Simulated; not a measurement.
Set up this calculation, as the native input.

- Task: single point
- Functional: LDA
- Potentials or basis: all-electron LAPW, scalar-relativistic
- Cutoff: 245 eV (chosen from the basis error)
- Basis error allowed: 0.001 eV/atom
- k mesh: 10 × 10 × 10
- Occupations: fermi-dirac, width 0.05 eV
- Spin: no spin polarisation
- Hubbard terms: Zr d U = 2 eV

Crystal: ZrB.

```
Zr B
1.0
     0.00000    2.32500    2.32500
     2.32500    0.00000    2.32500
     2.32500    2.32500    0.00000
Zr B
1 1
Cartesian
  0.0000 0.0000 0.0000
  2.3250 2.3250 2.3250
```

These files were run (other wordings do the same):

input.yaml

```yaml
crystal:
  lattice:
    - [0.0, 2.325, 2.325]
    - [2.325, 0.0, 2.325]
    - [2.325, 2.325, 0.0]
  atoms:
    - { symbol: Zr, position: [0.0, 0.0, 0.0] }
    - { symbol: B, position: [0.5, 0.5, 0.5] }
kpoints:
  mp_grid: { grid: [10, 10, 10] }
scf:
  occupations: { method: fermi_dirac, width: 0.05 }
hamiltonian:
  xc: lda
  pseudopotentials: { kind: all_electron, lapw: { basis_error: 0.001 } }
  hubbard:
    sites: [{ species: Zr, l: d, u_eff: 2 }]
    double_counting: fll
    projectors: ortho-atomic
output:
  forces: true
  stress: true
  eigenvalues: true
  hubbard: {}
```

Potentials or basis: all-electron LAPW, scalar-relativistic.

Launch:

```console
$ dft run input.yaml --threads 1 --pin off --max-ram 3072MiB --backend cpu --events-out ev --progress --plain --runs-dir out
```

It gave:

```
Pressure               : 28.2 GPa
Band gap on the k mesh : none (metal or under the smearing width)
```

Caveat: the pressure on the cell as given is tens of GPa; U is the effective U less J, on atomic orbitals that reach past the spheres; U without spin polarisation on a metal has little footing; the U is typed as a test and isn't derived for this compound.

Run time: 8.8 s on 1 thread of Arm Neoverse V1, on a shared host, peak memory 0.28 GiB.
